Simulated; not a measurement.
The calculation used an electronic-structure code, DFT PBE, scalar-relativistic, plane waves, PAW. Settings: cutoff 420 eV, Γ-centred meshes spaced at most about 0.3 Å⁻¹, and about 0.25 Å⁻¹ or finer for metals (2π included), Gaussian smearing. No spin polarisation.

Each guess is relaxed in cell and atoms at zero pressure, on a coarse mesh first where it starts far from rest and then on a converged one. The steps can't lower the symmetry of the start, but it can rise. Energies are static (0 K, no zero-point motion).

Two unrelaxed guesses for SiB3:

Guess 1.

```cif
data_structure
_symmetry_space_group_name_H-M 'P4/mmm'
_symmetry_Int_Tables_number 123
_cell_length_a 3.5008
_cell_length_b 3.5008
_cell_length_c 3.2873
_cell_angle_alpha 90.000
_cell_angle_beta 90.000
_cell_angle_gamma 90.000
_cell_volume 40.29
loop_
_atom_site_label
_atom_site_type_symbol
_atom_site_symmetry_multiplicity
_atom_site_Wyckoff_symbol
_atom_site_fract_x
_atom_site_fract_y
_atom_site_fract_z
_atom_site_occupancy
Si1 Si 1 d 0.50000 0.50000 0.50000 1
B1 B 2 f 0.00000 0.50000 0.00000 1
B2 B 1 b 0.00000 0.00000 0.50000 1
```

Guess 2.

```cif
data_structure
_symmetry_space_group_name_H-M 'Cmmm'
_symmetry_Int_Tables_number 65
_cell_length_a 2.7733
_cell_length_b 3.7902
_cell_length_c 7.6214
_cell_angle_alpha 90.000
_cell_angle_beta 90.000
_cell_angle_gamma 90.000
_cell_volume 80.11
loop_
_atom_site_label
_atom_site_type_symbol
_atom_site_symmetry_multiplicity
_atom_site_Wyckoff_symbol
_atom_site_fract_x
_atom_site_fract_y
_atom_site_fract_z
_atom_site_occupancy
Si1 Si 2 a 0.00000 0.00000 0.00000 1
B1 B 4 l 0.50000 0.00000 0.75101 1
B2 B 2 d 0.00000 0.00000 0.50000 1
```

Problem. Which guess leads to the lower structure, and by how much?

Solution. Guess 2 ends lower, by 0.58 eV/atom. Guess 1: P4/mmm at 10.1 Å³/atom → Pm-3m (Cu3Au (L1_2) type) at 7.6 Å³/atom; Guess 2: Cmmm at 10.0 Å³/atom → Cmmm at 10.8 Å³/atom. Counting B atoms around Si (those within 1.25 times the shortest such distance or 1.15 times the sum of covalent radii; a plus sign parts nearer from farther groups), the end of guess 1 has Si 12 and the end of guess 2 has Si 4+2. The end of guess 2 holds B–B chains (shortest 1.64 Å); in the end of guess 1 the shortest B–B distance is 2.21 Å, near bonding range too. End of guess 1. Conventional cell: a = 3.123 Å. Si has 12 B at 2.21 Å; B is surrounded by 4 Si at 2.21 Å and 8 B at 2.21 Å. End of guess 2. Conventional cell: a = 2.914 Å, b = 6.222 Å, c = 4.753 Å. Si is surrounded by 4 B at 2.13 Å and 2 B at 2.38 Å; B on a site of symmetry mm2 has 3 B at 1.64–1.67 Å and 2 Si at 2.13 Å; B on a site of symmetry mmm has 4 B at 1.67 Å and 2 Si at 2.38 Å.

Ends held by symmetry can be saddle points. Neither end is the lowest form computed: that has space group Imma (No. 74), is reached from a Materials Project cell and lies 0.84 eV/atom below the better end. Even the lowest of the cells shown lies +0.80 eV/atom against the elements. No dispersion correction is applied, so the spacing and binding between layers, chains or molecules are poorly described (Cmmm), and this can change margins and order among such cells. Some types were kept out of the candidates beforehand, so the set may lack a known form.
